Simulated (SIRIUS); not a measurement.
# NbRu: equation of state with PBEsol

NbRu:

```xyz
2
Lattice="3.0000 0.0000 0.0000 0.0000 3.0000 0.0000 0.0000 0.0000 3.3800" Properties=species:S:1:pos:R:3 pbc="T T T"
Ru    1.5000    1.5000    1.6900
Nb    0.0000    0.0000    0.0000
```

| Property | Result |
| --- | --- |
| Program | SIRIUS 7.12.0 |
| Task | equation of state |
| Functional | PBEsol |
| Potentials or basis | all-electron FP-LAPW |
| Cutoff | 172 eV |
| Basis | apw+lo standard |
| k mesh | 9 × 9 × 8 |
| Occupations | fermi-dirac, width 0.05 eV |
| Spin | no spin polarisation |
| Muffin tin radii | Nb 2.47, Ru 2.47 bohr |
| Basis cutoff (gk_cutoff) | 3.56 1/bohr |
| Cutoff of density and potential (pw_cutoff) | 20 1/bohr |
| lmax of the basis | 10 |
| lmax of density and potential | 8 |
| Valence relativity | iora |
| Core states | Nb 1s2s2p3s3p3d, Ru 1s2s2p3s3p3d |
| Local orbitals (radial functions) | Nb 13, Ru 13 |
| Smallest sphere radius times basis cutoff | 8.79 |

The equilibrium volume is 15.47 Å³/atom. The bulk modulus at fixed shape and positions is 253 GPa and the pressure derivative of the bulk modulus is 4.3 (rough: it moves with the points fitted).

Energy against volume, from the lowest point:
```
volume (Å³/atom)  energy (meV/atom)
          14.297              80.61
          14.602              42.49
          14.906              17.25
          15.210               3.64
          15.514               0.00
          15.818               5.78
          16.123              20.15
```

All runs of the series together: 10 min on 1 thread of Arm Neoverse V1, with other jobs on the host.

Caveat: the cell was scaled at fixed shape and fractional positions, which overstates the stiffness of a crystal with free parameters, most of all of layers and chains.
